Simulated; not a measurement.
Trial inputs on S

The reference input for the program (plane-wave DFT with PAW):

```yaml
crystal:
  lattice:
    - [5.67805379, 0.0, 0.0]
    - [0.0, 5.67805379, 0.0]
    - [0.0, 0.0, 2.94961558]
  atoms:
    - { symbol: S, position: [0.88339138, 0.88339138, 0.5] }
    - { symbol: S, position: [0.11660862, 0.11660862, 0.5] }
    - { symbol: S, position: [0.38339138, 0.61660862, 0.0] }
    - { symbol: S, position: [0.61660862, 0.38339138, 0.0] }
basis:
  ecutwfc: 420
kpoints:
  mp_grid: { grid: [4, 4, 6] }
hamiltonian:
  xc: pbe
scf:
  occupations: { method: gaussian, width: 0.1 }
output:
  forces: true
  stress: true
  eigenvalues: true
```

Command:

```bash
dft run input.yaml --threads 1 --pin off --max-ram 1331MiB --backend cpu --events-out ev --progress --plain --runs-dir out
```

The run converges in 7 SCF iterations on 24 irreducible k-points: pressure 2.40 GPa, largest force 0.841 eV/Å, no gap.

The inputs are trials, many of them unsound on purpose. Their numbers show the effect of the settings and aren't properties of the material. Each trial's input is given as a difference from the reference's; energies are extrapolated to zero smearing where there is one, and pressure is positive in compression.

Trial 1:

```diff
 basis:
-  ecutwfc: 420
+  xc_grid: 4
 kpoints:
-  mp_grid: { grid: [4, 4, 6] }
+  mp_grid: { kspacing: 0.77 }
 hamiltonian:
-  xc: pbe
+  xc: lda
+  pseudopotentials: { kind: paw, source: dft }
 scf:
-  occupations: { method: gaussian, width: 0.1 }
+  occupations: { method: fermi_dirac, width: 0.05 }
+  convergence: { dr2_threshold: "1e-5 eV" }
```

The run converges in 6 SCF iterations on 6 irreducible k-points: at 510 eV, the cutoff that these potentials take when none is typed, pressure -0.40 GPa, largest force 0.578 eV/Å, no gap. It warns that the SCF threshold is loose for the forces; that the SCF threshold is loose for the stress.

Trial 2:

```diff
 basis:
+  ecutrho_ratio: 5
 kpoints:
-  mp_grid: { grid: [4, 4, 6] }
+  mp_grid: { grid: [3, 1, 3] }
 hamiltonian:
+  dispersion: d3bj
 scf:
-  occupations: { method: gaussian, width: 0.1 }
+  occupations: { method: methfessel_paxton }
+  mixing: { beta: 0.46, ndim: 3 }
+  initial_density: { chi_scale: 0, normalization: atom }
+  max_iter: 76
```

The run converges in 7 SCF iterations on 4 irreducible k-points: pressure 0.57 GPa, largest force 0.896 eV/Å, no gap. It warns that the mesh lowers the symmetry.

Trial 3 (origin moved):

```diff
 crystal:
   atoms:
-    - { symbol: S, position: [0.88339138, 0.88339138, 0.5] }
-    - { symbol: S, position: [0.11660862, 0.11660862, 0.5] }
-    - { symbol: S, position: [0.38339138, 0.61660862, 0.0] }
-    - { symbol: S, position: [0.61660862, 0.38339138, 0.0] }
+    - { symbol: S, position: [1.15039138, 1.20739138, 0.553] }
+    - { symbol: S, position: [0.38360862, 0.44060862, 0.553] }
+    - { symbol: S, position: [0.65039138, 0.94060862, 0.053] }
+    - { symbol: S, position: [0.88360862, 0.70739138, 0.053] }
 kpoints:
-  mp_grid: { grid: [4, 4, 6] }
+  mp_grid: { grid: [2, 2, 4] }
 hamiltonian:
-  xc: pbe
+  xc: lda
 scf:
+  mixing:
+    algorithm: msr1
+    beta: 0.051
+    ndim: 12
+    preconditioner: local_kerker
+  max_iter: 97
 output:
+  efg: {}
```

The run converges in 9 SCF iterations on 9 irreducible k-points: pressure 0.43 GPa, largest force 0.563 eV/Å, no gap.

Trial 4 (volume scaled):

```diff
 crystal:
   lattice:
-    - [5.67805379, 0.0, 0.0]
-    - [0.0, 5.67805379, 0.0]
-    - [0.0, 0.0, 2.94961558]
+    - [5.5798377819, 0.0, 0.0]
+    - [0.0, 5.5798377819, 0.0]
+    - [0.0, 0.0, 2.8985946706]
 basis:
-  ecutwfc: 420
+  ecutwfc: "8 Ha"
 kpoints:
-  mp_grid: { grid: [4, 4, 6] }
+  mp_grid: { kspacing: 1.2 }
 hamiltonian:
-  xc: pbe
+  xc: r2scan
 scf:
+  n_extra_bands: 20
+  mixing: { algorithm: msr1, beta: 0.66 }
+  max_iter: 40
```

The run converges in 6 SCF iterations on 2 irreducible k-points: pressure 4.27 GPa (unreliable at so low a cutoff), largest force 1.635 eV/Å (unreliable too), no gap. It warns that the cutoff lies under the recommended one, 500 eV for these potentials.

Trial 5:

```diff
 basis:
-  ecutwfc: 420
+  ecutwfc: "49 Ry"
+  ecutrho_ratio: 6
 kpoints:
-  mp_grid: { grid: [4, 4, 6] }
+  mp_grid: { kspacing: 0.81 }
 hamiltonian:
+  pseudopotentials: { kind: paw, source: dft }
 scf:
-  occupations: { method: gaussian, width: 0.1 }
+  occupations: { method: gaussian, width: 0.033 }
+  n_extra_bands: 3
```

The run converges in 8 SCF iterations on 6 irreducible k-points: pressure 3.81 GPa, largest force 0.746 eV/Å, no gap.

Trial 6:

```diff
 basis:
-  ecutwfc: 420
+  ecutwfc: 520
 kpoints:
-  mp_grid: { grid: [4, 4, 6] }
+  mp_grid: { grid: [1, 1, 2] }
 hamiltonian:
-  xc: pbe
+  xc: pw92
+  hubbard: { sites: [{ species: S, l: p, u_eff: 1.0 }] }
 scf:
-  occupations: { method: gaussian, width: 0.1 }
+  occupations: { method: cold, width: "0.02 Ry" }
+magnetization:
+  spin_polarized: true
```

The run converges in 9 SCF iterations on 2 irreducible k-points: pressure -2.28 GPa, largest force 0.501 eV/Å, no gap, cell moment 0.97 μB. It warns that the count of filled bands differs between k-points; that no starting moments were given; that the state wasn't tested for a lower one. Under a U the state reached may not be the lowest.

Wall time of the runs with 4 atoms in the input: PBE+D3(BJ) single point, 2.5 s; r2SCAN single point, 3.9 s; LDA+U single point, 4 s; LDA single point (2 runs), 3.5 to 4.7 s each; PBE single point (2 runs), 5.5 to 11 s each. They ran on one thread (processor not recorded). This isn't a like-for-like benchmark. The program was a development build.
